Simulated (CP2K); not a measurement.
Here is a CP2K 2026.2 calculation.

File cupd_scf.inp:

```
&GLOBAL
  PROJECT cupd_scf
  RUN_TYPE ENERGY_FORCE
  PRINT_LEVEL LOW
&END GLOBAL
&FORCE_EVAL
  METHOD QS
  STRESS_TENSOR ANALYTICAL
  &DFT
    BASIS_SET_FILE_NAME BASIS_MOLOPT_UZH
    POTENTIAL_FILE_NAME POTENTIAL_UZH
    &MGRID
      CUTOFF 500
      REL_CUTOFF 60
      NGRIDS 5
    &END MGRID
    &QS
      METHOD GPW
      EPS_DEFAULT 1.0E-10
    &END QS
    &KPOINTS
      SCHEME MONKHORST-PACK 11 11 11
      GAMMA_CENTERED T
      SYMMETRY T
      SYMMETRY_BACKEND SPGLIB
    &END KPOINTS
    &SCF
      SCF_GUESS ATOMIC
      EPS_SCF 1.0E-6
      MAX_SCF 100
      ADDED_MOS 16
      CHOLESKY OFF
      EPS_EIGVAL 1.0E-7
      &DIAGONALIZATION ON
        ALGORITHM STANDARD
      &END DIAGONALIZATION
      &MIXING ON
        METHOD BROYDEN_MIXING
        ALPHA 0.4
        BETA 1.5
        NBUFFER 8
      &END MIXING
      &SMEAR ON
        METHOD FERMI_DIRAC
        ELECTRONIC_TEMPERATURE [K] 580.226
      &END SMEAR
    &END SCF
    &XC
      &XC_FUNCTIONAL
        &GGA_X_PBE_SOL
        &END GGA_X_PBE_SOL
        &GGA_C_PBE_SOL
        &END GGA_C_PBE_SOL
      &END XC_FUNCTIONAL
    &END XC
    &PRINT
      &KPOINTS ON
      &END KPOINTS
      &MULLIKEN ON
      &END MULLIKEN
      &MO ON
        ENERGIES T
        OCCUPATION_NUMBERS T
        &EACH
          QS_SCF 0
        &END EACH
        ADD_LAST NUMERIC
      &END MO
      &LOWDIN ON
      &END LOWDIN
      &HIRSHFELD ON
        SHAPE_FUNCTION DENSITY
      &END HIRSHFELD
      &E_DENSITY_CUBE ON
        STRIDE 2
      &END E_DENSITY_CUBE
      &V_HARTREE_CUBE ON
        STRIDE 2
      &END V_HARTREE_CUBE
      &ELF_CUBE ON
        STRIDE 2
      &END ELF_CUBE
    &END PRINT
  &END DFT
  &SUBSYS
    &CELL
      A 4.4995647906 0.0000000000 0.0000000000
      B 3.6839846814 2.5834744381 0.0000000000
      C 3.6839846814 1.1630014931 2.3068956846
      PERIODIC XYZ
    &END CELL
    &COORD
      SCALED
      Pd  0.5000000000 0.5000000000 0.5000000000
      Cu  0.0000000000 0.0000000000 0.0000000000
    &END COORD
    &KIND Pd
      BASIS_SET TZVP-MOLOPT-PBE-GTH-q18
      POTENTIAL GTH-PBE-q18
    &END KIND
    &KIND Cu
      BASIS_SET TZVP-MOLOPT-PBE-GTH-q11
      POTENTIAL GTH-PBE-q11
    &END KIND
    &PRINT
      &ATOMIC_COORDINATES ON
      &END ATOMIC_COORDINATES
      &CELL ON
      &END CELL
      &SYMMETRY ON
      &END SYMMETRY
    &END PRINT
  &END SUBSYS
  &PRINT
    &FORCES ON
    &END FORCES
    &STRESS_TENSOR ON
    &END STRESS_TENSOR
  &END PRINT
&END FORCE_EVAL
```

Potentials or basis: POTENTIAL_UZH Pd GTH-PBE-q18, Cu GTH-PBE-q11; TZVP-MOLOPT-PBE-GTH basis.

The run is started by

```bash
$ OMP_NUM_THREADS=1 cp2k.psmp -i cupd_scf.inp -o cupd_scf.out
```

Q: Predict the band gap on the k mesh.

A: None (metal or under the smearing width).

Q: What does it give for the pressure?

A: -2.3 GPa.

Q: Predict the Hirshfeld charges.

A: Pd +0.21; Cu -0.21 e.

Q: Estimate the Mulliken charges.

A: Pd +0.21; Cu -0.21 e.

Stress tensor (GPa, compression positive):
```
-1.61  0.35  0.22
 0.35 -2.61  0.07
 0.22  0.07 -2.68
```

Caveat: the potentials were made for another functional, which shifts forces and pressure; the basis of atomic orbitals isn't converged, which shifts pressures, moduli and gaps.

Time and hardware: the PBEsol single point behind this (2 atoms in its input) needed 6.1 min (wall time) on one thread of Arm Neoverse V2. The host was shared with other jobs.
